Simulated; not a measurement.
**What is wrong with this input? (Mn3Al)**

Someone meant to compute Mn3Al with PBE, plane waves and PAW and wrote this input. Its settings were carried over from an input for a code that works in rydberg.

```yaml
crystal:
  lattice:
    - [0.0, 2.858028, 2.858028]
    - [2.858028, 0.0, 2.858028]
    - [2.858028, 2.858028, 0.0]
  atoms:
    - { symbol: Mn, position: [0.75, 0.75, 0.75], spin: 1.12 }
    - { symbol: Mn, position: [0.25, 0.25, 0.25], spin: 1.12 }
    - { symbol: Mn, position: [0.0, 0.0, 0.0], spin: 0.95 }
    - { symbol: Al, position: [0.5, 0.5, 0.5] }
basis:
  ecutwfc: 40
kpoints:
  mp_grid: { grid: [12, 12, 12] }
hamiltonian:
  xc: pbe
scf:
  occupations: { method: gaussian, width: 0.1 }
  max_iter: 88
output:
  forces: true
  stress: true
  eigenvalues: true
  populations: true
magnetization:
  spin_polarized: true
```

Command:

```bash
dft run input.yaml --threads 1 --pin off --max-ram 2560MiB --backend cpu --events-out ev --progress --plain --runs-dir out
```

The program printed:

```text
Error: inconsistent input (basis.ecutwfc, kpoints): the smallest per-k basis holds n_pw = 21 plane waves (k-point 43, counted from 0 among those solved) but the deck needs at least 26 band(s) per channel, and no run solves more bands than the smallest per-k basis has plane waves; raise basis.ecutwfc until the smallest per-k basis, which caps the automatic band count, holds at least 26 plane waves
```

**Question.** Which fault does the input hold?
A. A cutoff meant in rydberg typed as eV
B. An unconverged density accepted at the iteration limit
C. Lattice vectors converted from bohr twice
D. Spin-orbit coupling without non-collinear spin
E. A smearing wider than the gap allows

**Answer.** A. A bare number is read in eV; 1 Ry is 13.606 eV. The cure is a cutoff in eV, here the recommended one.

Fix (which also takes the iteration limit and starting moments of the reference run):

```diff
 crystal:
   atoms:
-    - { symbol: Mn, position: [0.75, 0.75, 0.75], spin: 1.12 }
-    - { symbol: Mn, position: [0.25, 0.25, 0.25], spin: 1.12 }
-    - { symbol: Mn, position: [0.0, 0.0, 0.0], spin: 0.95 }
+    - { symbol: Mn, position: [0.75, 0.75, 0.75], spin: 1.22 }
+    - { symbol: Mn, position: [0.25, 0.25, 0.25], spin: 1.22 }
+    - { symbol: Mn, position: [0.0, 0.0, 0.0], spin: 1.05 }
 basis:
-  ecutwfc: 40
+  ecutwfc: 420
 scf:
-  max_iter: 88
```

With the mended input the run converges and gives a pressure of -0.51 GPa, site moments (μB) Mn +1.02 (×2), Mn +0.87.

The mended run took 9.5 s on 1 thread of AMD EPYC 9R45 96-Core Processor (Zen 5) (shared host), peak memory 0.54 GiB.